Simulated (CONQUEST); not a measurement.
**TiPd under changes of volume**

One of the cells (16.079 Å³/atom); the others are scaled copies at fixed shape and fractional positions:

```
Pd Ti
1.0
     3.18000    0.00000    0.00000
     0.00000    3.18000    0.00000
     0.00000    0.00000    3.18000
Pd Ti
1 1
Direct
  0.00000 0.00000 0.00000
  0.50000 0.50000 0.50000
```

| Quantity | Value |
| --- | --- |
| Program | CONQUEST 1.3 |
| Functional | PBE |
| Potentials or basis | PseudoDojo NC PBE, DZP, grid of 36 × 36 × 36 points |
| k mesh | 8 × 8 × 8 |
| Occupations | fermi-dirac, width 0.05 eV |
| Spin | no spin polarisation |

```csv
volume (Å³/atom),energy over the lowest point (meV/atom),pressure (GPa)
15.114,34.16,11.2
15.436,?,?
15.757,4.03,3.6
16.079,0.00,0.7
16.400,1.59,-2.3
16.722,9.30,-4.9
17.043,21.50,-7.2
```

Q: What does the run at 15.436 Å³/atom give?

A: Energy over the lowest point 15.50 meV/atom; pressure 7.6 GPa.

Worked out: A Birch-Murnaghan fit of order 3 (a polynomial in V^(-2/3)) to the other rows has its minimum at 16.13 Å³/atom with B0 = V·E''(V) = 151 GPa and B' = 4.7. It gives 15.22 meV/atom at 15.436 Å³/atom, against the run's 15.50, and -dE/dV = 7.4 GPa, against 7.6.

Energies are extrapolated to zero smearing.

Caveats: the basis of atomic orbitals isn't converged, which shifts pressures, moduli and gaps.

Time and hardware: 7 timed runs behind this (PBE equation of state) needed 2.3 to 2.8 min of wall time each (median 2.6 min), on one thread of Intel Xeon Platinum 8375C (Ice Lake). Launch command: `OMP_NUM_THREADS=1 Conquest`. The hosts were shared with other jobs.
